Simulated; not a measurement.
Runs of the program on YNiC2. The structure is orthorhombic, space group Amm2 (No. 38). Conventional cell: a = 3.611 Å, b = 4.486 Å, c = 5.982 Å, α = 90.00°, β = 90.00°, γ = 90.00°. Around Y (site symmetry mm2) lie 8 C at 2.64 to 2.67 Å and 6 Ni at 2.95 Å. Ni (site symmetry mm2) is surrounded by 4 C at 1.93 to 1.98 Å. C (site symmetry m) has 1 C at 1.37 Å as nearest neighbours. The cell is a database's computed one.

| task | level | cell | k mesh | cutoff (eV) | points for each segment of the path | gap on the mesh (eV) | pressure (GPa) | moment (μB) | largest force (eV/Å) |
| --- | --- | --- | --- | --- | --- | --- | --- | --- | --- |
| band structure | BLYP | as given | 7 × 8 × 8 | 420 | 14 | none | 8.2 | 0.00 | 0.28 |
| relaxation of cell and atoms | BLYP | relaxed | 7 × 8 × 8 | 420 | - | none | 0.0 | 0.00 | - |
| phonons | PBEsol | as given | 5 × 6 × 6 | 420 | - | none | - | 0.00 | - |
| band structure | r2SCAN | as given | 7 × 8 × 8 | 500 | 14 | none | (a) | 0.00 | 0.11 |

Alike in all rows: potentials or basis built-in PAW; spin collinear, ferromagnetic start; smearing fermi-dirac 0.05 eV.

Question: Fill in the values left out.

Answer: (a) -0.2.

Caveats: the PAW data sets come from PBE, with cores solved anew for the run's functional, which leaves a small shift of forces and pressure; the starting moments weren't kept (some runs); the plane-wave basis is chosen anew once the cell has moved, so the energies of steps on either side of that aren't comparable (some runs); the magnetic or orbital state may not be the lowest (some runs).

A k mesh can miss the band edges, and the runs leave out spin-orbit coupling on Y.

A gap of «none» marks a metal or a gap under the smearing width.

Runs at the PBE level aren't shown here.

Wall time of the runs: BLYP band structure (4 atoms), 29 s on 2 threads; PBEsol phonon run, 53 s on 2 threads; BLYP cell relaxation (4 atoms), 98 s on 2 threads; r2SCAN band structure (4 atoms), 2.4 min on one thread. They ran on various AMD EPYC and Intel Xeon processors. Launch command of the longest: `dft run input.yaml --threads 1 --pin off --max-ram 3584MiB --backend cpu --events-out ev --progress --plain --runs-dir out`. Each time covers all that its run computed. The hosts were shared with other jobs. The program was a development build.
